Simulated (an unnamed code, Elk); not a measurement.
## LaHg: computed DOS

```cif
data_structure
_symmetry_space_group_name_H-M 'Pm-3m'
_symmetry_Int_Tables_number 221
_cell_length_a 3.8979
_cell_length_b 3.8979
_cell_length_c 3.8979
_cell_angle_alpha 90.000
_cell_angle_beta 90.000
_cell_angle_gamma 90.000
_cell_volume 59.22
loop_
_atom_site_label
_atom_site_type_symbol
_atom_site_symmetry_multiplicity
_atom_site_Wyckoff_symbol
_atom_site_fract_x
_atom_site_fract_y
_atom_site_fract_z
_atom_site_occupancy
La1 La 1 b 0.50000 0.50000 0.50000 1
Hg1 Hg 1 a 0.00000 0.00000 0.00000 1
```

The runs use the primitive cell with vectors (3.898, 0.000, 0.000), (0.000, 3.898, 0.000), (0.000, 0.000, 3.898) Å, to which the k mesh refers.

Symmetry: Pm-3m, No. 221, cubic system. The conventional cell has a = 3.898 Å, b = 3.898 Å, c = 3.898 Å, α = 90.00°, β = 90.00°, γ = 90.00°. Around La (site symmetry m-3m) lie 8 Hg at 3.38 Å. Hg (site symmetry m-3m) is surrounded by 8 La at 3.38 Å.

The cell is the one relaxed in the Materials Project (mp-734), not relaxed further here; entries there can be hypothetical.

Spin–orbit coupling is left out, though it moves levels of the heavy atoms by tenths of an eV or more.

Computed with DFT, PBE, all-electron APW+lo, Dirac cores, scalar-relativistic bands (Elk 11.2.3 with local patches).

The runs use a Γ-centred 8×8×8 k mesh, Fermi–Dirac smearing of 0.0816 eV, R·Kmax = 8 on the mean sphere radius, lmax = 10, no spin polarisation; local orbitals for empty d or f shells were added to the species files; the unnamed code's LAPW agrees with Elk's plain run of this crystal in finding no gap (where the two part, Elk's levels and gaps are left out).

Q: Which of the resolved shells contributes most within 0.3 eV of the Fermi level?

A: La d, with 31 % of all states there; Hg p follows with 10 %.

Q: Where is the centre of the filled Hg d states between -15 eV and the top of the filled states?

A: -7.07 eV from the Fermi level.

Q: Tabulate the density of states.

A: States per eV and cell, averaged over 0.4 eV, from -7.8 to 5.9 eV, with energies (bin centres) from the Fermi level; empty bins are left out. The partial columns, the largest 4 alone, are parts inside the muffin-tin spheres by angular momentum, or the part between the spheres (interstitial), summed over atoms of an element.
```tsv
E (eV)	total	La f	Hg d	interstitial	La d
-7.7	0.31	0.00	0.28	0.03	0.00
-7.4	11.98	0.01	11.02	0.78	0.06
-7.0	12.69	0.01	11.82	0.71	0.05
-6.6	1.07	0.00	0.93	0.08	0.00
-6.2	0.21	0.00	0.00	0.09	0.00
-5.8	0.33	0.00	0.01	0.14	0.00
-5.4	0.52	0.00	0.02	0.21	0.01
-5.0	1.19	0.00	0.05	0.43	0.04
-4.7	1.93	0.01	0.10	0.66	0.10
-4.3	0.70	0.01	0.03	0.24	0.05
-3.9	0.16	0.00	0.00	0.06	0.01
-3.5	0.04	0.00	0.00	0.01	0.00
-3.1	0.01	0.00	0.00	0.00	0.00
-2.7	0.01	0.00	0.00	0.01	0.00
-2.3	0.09	0.00	0.00	0.06	0.01
-2.0	0.36	0.00	0.01	0.21	0.05
-1.6	0.91	0.01	0.02	0.50	0.15
-1.2	1.82	0.04	0.04	0.97	0.31
-0.8	1.91	0.06	0.05	0.99	0.34
-0.4	1.45	0.07	0.05	0.70	0.32
0.0	2.58	0.14	0.09	1.21	0.79
0.4	1.83	0.17	0.05	0.82	0.53
0.7	3.12	0.84	0.05	1.10	0.81
1.1	7.40	4.63	0.05	1.43	0.87
1.5	16.31	14.29	0.06	1.27	0.43
1.9	12.19	10.75	0.05	0.74	0.49
2.3	3.92	2.16	0.06	0.67	0.82
2.7	2.01	0.64	0.06	0.51	0.63
3.1	2.58	0.38	0.11	0.75	1.15
3.4	2.33	0.20	0.09	0.71	1.21
3.8	1.18	0.07	0.04	0.36	0.63
4.2	0.94	0.06	0.04	0.29	0.38
4.6	1.43	0.11	0.03	0.43	0.55
5.0	2.07	0.13	0.03	0.58	0.91
5.4	1.43	0.05	0.02	0.38	0.73
5.8	1.51	0.05	0.03	0.42	0.73
```

Wall time with 2 atoms in the input: unnamed code, 24 s on one thread of Arm Neoverse V2. Time covers all that its run computed. The hosts were shared, and the unnamed code was a development build.
